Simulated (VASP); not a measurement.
# Cu2O (Cuprite) (Pn-3m) in VASP: notebook, part 3 of 3

VASP 6.6.1. Earlier steps stand in the parts before.

### Step 5. Band structure, PBE

File INCAR:

```
SYSTEM = Cu2O
ALGO     = Normal         ! electronic algorithm
EDIFF    = 1E-6           ! SCF threshold, eV
ENCUT    = 600            ! plane-wave cutoff, eV
GGA      = PE             ! functional
ISIF     = 2              ! what is computed and relaxed
ISMEAR   = -1             ! smearing method
LASPH    = .True.         ! aspherical terms in the spheres
LCHARG   = .False.        ! write CHGCAR
LMAXMIX  = 4              ! l up to which the mixer works
LREAL    = .False.        ! projectors in reciprocal space
LWAVE    = .False.        ! write WAVECAR
NBANDS   = 53             ! bands
NELM     = 80             ! most SCF steps
PREC     = Accurate       ! precision mode
SIGMA    = 0.05           ! smearing width, eV
```

File KPOINTS:

```
k-points
0
Gamma
  6 6 6
  0 0 0
```

File POSCAR:

```
Cu2O
1.0
    4.2600000000      0.0000000000      0.0000000000
    0.0000000000      4.2600000000      0.0000000000
    0.0000000000      0.0000000000      4.2600000000
Cu O
4 2
Direct
    0.7500000000      0.2500000000      0.7500000000
    0.7500000000      0.7500000000      0.2500000000
    0.2500000000      0.7500000000      0.7500000000
    0.2500000000      0.2500000000      0.2500000000
    0.5000000000      0.5000000000      0.5000000000
    0.0000000000      0.0000000000      0.0000000000
```

File KPOINTS_OPT:

```
path GXMGRX,MR
20
line-mode
reciprocal
 0.0000000000  0.0000000000  0.0000000000  G
 0.0000000000  0.5000000000  0.0000000000  X

 0.0000000000  0.5000000000  0.0000000000  X
 0.5000000000  0.5000000000  0.0000000000  M

 0.5000000000  0.5000000000  0.0000000000  M
 0.0000000000  0.0000000000  0.0000000000  G

 0.0000000000  0.0000000000  0.0000000000  G
 0.5000000000  0.5000000000  0.5000000000  R

 0.5000000000  0.5000000000  0.5000000000  R
 0.0000000000  0.5000000000  0.0000000000  X

 0.5000000000  0.5000000000  0.0000000000  M
 0.5000000000  0.5000000000  0.5000000000  R
```

Potentials or basis: VASP PAW PBE potentials, release 64 (Cu_sv_GW, O_GW).

Launch:

```sh
$ cat potpaw_PBE.64/Cu_sv_GW/POTCAR potpaw_PBE.64/O_GW/POTCAR > POTCAR
$ mpirun -np 1 vasp_std > vasp.out
```

OUTCAR:

```text
SYSTEM = Cu2O
   EDIFF = 1E-6
   ENCUT = 600
   GGA = PE
   ISIF = 2
   ISMEAR = -1
   LASPH = .True.
   LREAL = .False.
   NELM = 80
   PREC = Accurate

 ion  position               nearest neighbor table
   1  0.750  0.250  0.750-   5 1.84   6 1.84
   2  0.750  0.750  0.250-   5 1.84   6 1.84
   3  0.250  0.750  0.750-   5 1.84   6 1.84
   4  0.250  0.250  0.250-   5 1.84   6 1.84
   5  0.500  0.500  0.500-   1 1.84   2 1.84   3 1.84   4 1.84
   6  0.000  0.000  0.000-   1 1.84   2 1.84   3 1.84   4 1.84

  LATTYP: Found a simple cubic cell.
 ALAT       =     4.2600000000

  Lattice vectors:

 A1 = (   4.2600000000,   0.0000000000,   0.0000000000)
 A2 = (   0.0000000000,   4.2600000000,   0.0000000000)
 A3 = (   0.0000000000,   0.0000000000,   4.2600000000)

Analysis of symmetry for initial positions (statically):
=====================================================================
 Subroutine PRICEL returns:
 Original cell was already a primitive cell.

 Routine SETGRP: Setting up the symmetry group for a
 simple cubic supercell.

 Subroutine GETGRP returns: Found 48 space group operations
 (whereof 24 operations were pure point group operations)
 out of a pool of 48 trial point group operations.

The static configuration has the point symmetry T_d .
 The point group associated with its full space group is O_h .

Analysis of symmetry for dynamics (positions and initial velocities):
=====================================================================
 Subroutine PRICEL returns:
 Original cell was already a primitive cell.

 Routine SETGRP: Setting up the symmetry group for a
 simple cubic supercell.

 Subroutine GETGRP returns: Found 48 space group operations
 (whereof 24 operations were pure point group operations)
 out of a pool of 48 trial point group operations.

[... 123 lines left out ...]
     AMIX     =   0.40;   BMIX     =  1.00
     AMIX_MAG =   1.60;   BMIX_MAG =  1.00
  volume/ion in A,a.u.               =      12.88        86.95
  Fermi-wavevector in a.u.,A,eV,Ry     =   1.709331  3.230167 39.753664  2.921812
  Thomas-Fermi vector in A             =   2.787834
   LORBIT       =      0    0 simple, 1 ext, 2 COOP (PROOUT), +10 PAW based schemes
   GGA     = PE    functional components
   LHFCALC =     F    Hartree Fock is set to
   AEXX    =    0.0000 exact exchange contribution
   IVDW    =     0    specifies the selected vdW correction
   LEPSILON=     F    determine dielectric tensor
   LRPA    =     F    only Hartree local field effects (RPA)
 non-spin polarized calculation
  energy-cutoff  :      600.00
  volume of cell :       77.31
 maximum number of plane-waves:      2601
 NGX is ok and might be reduce to    36
   NGX = 17   NGY = 17   NGZ = 17

 number of electron      88.0000002 magnetization

 Free energy of the ion-electron system (eV)
  ---------------------------------------------------
  ext. energy  EPLUGINS =         0.00000000
  ---------------------------------------------------
  free energy    TOTEN  =       -27.50494651 eV

  energy without entropy =      -27.50486536  energy(sigma->0) =      -27.50490593

 E-fermi :   5.1088     XC(G=0): -11.4352

 val. band max:        4.7911311509   @ k =   0.0000   0.0000   0.0000
 cond. band min:       5.3302139012   @ k =   0.0000   0.0000   0.0000
 fundamental gap:      0.5390827502
 Fermi energy:         5.1087898961

 k-point     1 :       0.0000    0.0000    0.0000
  band No.  band energies     occupation
      1    -107.2639      2.00000
      2    -107.2622      2.00000
      3    -107.2622      2.00000
      4    -107.2622      2.00000
      5     -64.8366      2.00000
      6     -64.8223      2.00000
[... 1109 lines left out ...]
     52      12.4468      0.00000
     53      18.7098      0.00000

------------------------ aborting loop because EDIFF is reached ----------------------------------------

  FORCE on cell =-STRESS in cart. coord.  units (eV):
  Direction    XX          YY          ZZ          XY          YZ          ZX
  --------------------------------------------------------------------------------------
  -------------------------------------------------------------------------------------
  Total        0.3554707      0.3554707      0.3554707     -0.0000000      0.0000000      0.0000000
  in kB        7.3669135      7.3669135      7.3669135     -0.0000000      0.0000000      0.0000000
  external PRESSURE =       7.3669135 kB  Pullay stress =       0.0000000 kB

 VOLUME and BASIS-vectors are now :
 -----------------------------------------------------------------------------
  energy-cutoff  :      600.00
  volume of cell :       77.31
      direct lattice vectors                 reciprocal lattice vectors
     4.260000000  0.000000000  0.000000000     0.234741784  0.000000000  0.000000000
     0.000000000  4.260000000  0.000000000     0.000000000  0.234741784  0.000000000
     0.000000000  0.000000000  4.260000000     0.000000000  0.000000000  0.234741784

 POSITION                                       TOTAL-FORCE (eV/Angst)
 -----------------------------------------------------------------------------------
      3.19500      1.06500      3.19500        -0.000000     -0.000000      0.000000
      3.19500      3.19500      1.06500         0.000000     -0.000000      0.000000
      1.06500      3.19500      3.19500         0.000000      0.000000     -0.000000
      1.06500      1.06500      1.06500        -0.000000      0.000000     -0.000000
      2.13000      2.13000      2.13000         0.000000     -0.000000     -0.000000
      0.00000      0.00000      0.00000         0.000000     -0.000000     -0.000000
 -----------------------------------------------------------------------------------
    total drift:                                0.000000      0.000000      0.000000

  FREE ENERGIE OF THE ION-ELECTRON SYSTEM (eV)
  ---------------------------------------------------
  free  energy   TOTEN  =       -27.5049465080 eV

  energy  without entropy=      -27.5048653608  energy(sigma->0) =      -27.50490593
```

OSZICAR:

```text
N       E                     dE             d eps       ncg     rms          rms(c)
DAV:   1     0.279540236484E+04    0.27954E+04   -0.52281E+04  2890   0.495E+03
DAV:   2     0.548489517432E+03   -0.22469E+04   -0.21898E+04  2743   0.149E+03
DAV:   3     0.286416439567E+02   -0.51985E+03   -0.48641E+03  3828   0.102E+03
DAV:   4    -0.276046995128E+02   -0.56246E+02   -0.53138E+02  3971   0.422E+02
DAV:   5    -0.332231280110E+02   -0.56184E+01   -0.54903E+01  4112   0.144E+02    0.183E+01
DAV:   6    -0.313412300071E+02    0.18819E+01   -0.60695E+01  3520   0.274E+02    0.149E+01
DAV:   7    -0.274061710275E+02    0.39351E+01   -0.19415E+01  3392   0.204E+02    0.397E+00
DAV:   8    -0.275254552147E+02   -0.11928E+00   -0.15339E+00  3896   0.191E+01    0.224E+00
DAV:   9    -0.275063249887E+02    0.19130E-01   -0.74984E-02  4000   0.705E+00    0.319E-01
DAV:  10    -0.275050790312E+02    0.12460E-02   -0.10435E-02  3912   0.201E+00    0.141E-01
[... 71 further cycles ...]
DAV:   4    -0.474194494001E+05   -0.11463E+04     3800
DAV:   5    -0.475324824589E+05   -0.11303E+03     4088
DAV:   6    -0.475365542468E+05   -0.40718E+01     3936
DAV:   7    -0.475367880046E+05   -0.23376E+00     4088
DAV:   8    -0.475368024893E+05   -0.14485E-01     3968
DAV:   9    -0.475368036307E+05   -0.11414E-02     4136
DAV:  10    -0.475368037264E+05   -0.95629E-04     3352
DAV:  11    -0.475368037358E+05   -0.94131E-05     2144
DAV:  12    -0.475368037370E+05   -0.12403E-05     1832
DAV:  13    -0.475368037374E+05   -0.34922E-06     1576
```

Run time: 5.5 min. Hardware: 1 thread of Intel Xeon 6975P-C (Granite Rapids), shared host; peak memory 0.28 GiB.

What came out:

- Free energy: -27.5049 eV
- Pressure: 0.7 GPa
- Band gap on the k mesh: 0.54 eV, direct
- Band gap along the path: 0.54 eV, direct

Levels at the corners of the path, in eV from the valence-band top:
```csv
point,band 42,band 43,band 44,band 45,band 46,band 47
Γ,0.00,0.00,0.00,0.54,1.21,1.21
X,-1.20,-0.39,-0.39,2.25,2.25,4.21
X,-1.20,-0.39,-0.39,2.25,2.25,4.21
M,-1.21,-0.66,-0.66,1.90,1.90,3.83
M,-1.21,-0.66,-0.66,1.90,1.90,3.83
Γ,0.00,0.00,0.00,0.54,1.21,1.21
Γ,0.00,0.00,0.00,0.54,1.21,1.21
R,-0.57,-0.57,-0.57,2.42,2.42,2.42
R,-0.57,-0.57,-0.57,2.42,2.42,2.42
X,-1.20,-0.39,-0.39,2.25,2.25,4.21
M,-1.21,-0.66,-0.66,1.90,1.90,3.83
R,-0.57,-0.57,-0.57,2.42,2.42,2.42
```

### Step 6. The reference run

An earlier run on the cell as given: functional PBE; potentials or basis VASP PAW PBE potentials, release 64 (Cu, O); cutoff 520 eV; k mesh 6 × 6 × 6; occupations fermi-dirac, width 0.05 eV; no spin polarisation.

* Pressure: 4.0 GPa
* Band gap on the k mesh: 0.54 eV, direct

### Step 7. Overview

| task | level | potentials or basis | cutoff (eV) | gap on the mesh (eV) | pressure (GPa) |
| --- | --- | --- | --- | --- | --- |
| band structure | RPBE | VASP PAW PBE potentials, release 64 (Cu, O) | 520 | 0.54 | - |
| band structure | PBE | VASP PAW PBE potentials, release 64 (Cu, O) | 500 | 0.54 | 3.9 |
| band structure | PBE | VASP PAW PBE potentials, release 64 (Cu_pv, O) | 520 | 0.54 | 2.2 |
| band structure | PBE | VASP PAW PBE potentials, release 64 (Cu_sv_GW, O_GW) | 600 | 0.54 | 0.7 |
| single point | PBE | VASP PAW PBE potentials, release 64 (Cu, O) | 520 | 0.54 | 4.0 |

Alike in all rows: no spin polarisation; cell as given; k mesh 6 × 6 × 6; smearing fermi-dirac 0.05 eV.

Caveats: the PAW data sets were made with another functional, which shifts forces and pressure a little (some runs).

Total energies depend on the potentials used, so only differences within one code and one set of settings carry meaning.

### Step 8. Comparison with measurements

Step 2. Measured gap of Cu2O: 2.17 eV (direct; quoted in “Importance of surface oxygen vacancies for ultrafast hot carrier relaxation and transport in Cu2O”, 2021, arxiv:2103.03167). This calculation gives 0.54 eV (-1.63 eV). So large a miss can be the level of theory's own, or it may mean another phase, state or a wrong row. The value is that of RPBE, without temperature or zero-point motion. Semilocal functionals fall short of measured gaps as a rule.

Step 3. Against the measured gap of Cu2O, 2.17 eV (direct; quoted in “Importance of surface oxygen vacancies for ultrafast hot carrier relaxation and transport in Cu2O”, 2021, arxiv:2103.03167), the calculated 0.54 eV is off by -1.63 eV. So large a miss can be the level of theory's own, or it may mean another phase, state or a wrong row. The value is that of PBE, without temperature or zero-point motion. Semilocal functionals fall short of measured gaps as a rule.

Step 4. Against the measured gap of Cu2O, 2.17 eV (direct; quoted in “Importance of surface oxygen vacancies for ultrafast hot carrier relaxation and transport in Cu2O”, 2021, arxiv:2103.03167), the calculated 0.54 eV is off by -1.63 eV. So large a miss can be the level of theory's own, or it may mean another phase, state or a wrong row. The value is that of PBE, without temperature or zero-point motion. Semilocal functionals fall short of measured gaps as a rule.

Step 5. A measured gap of Cu2O is 2.17 eV (direct; quoted in “Importance of surface oxygen vacancies for ultrafast hot carrier relaxation and transport in Cu2O”, 2021, arxiv:2103.03167); the calculated 0.54 eV misses it by -1.63 eV. So large a miss can be the level of theory's own, or it may mean another phase, state or a wrong row. The value is that of PBE, without temperature or zero-point motion. Semilocal functionals fall short of measured gaps as a rule.
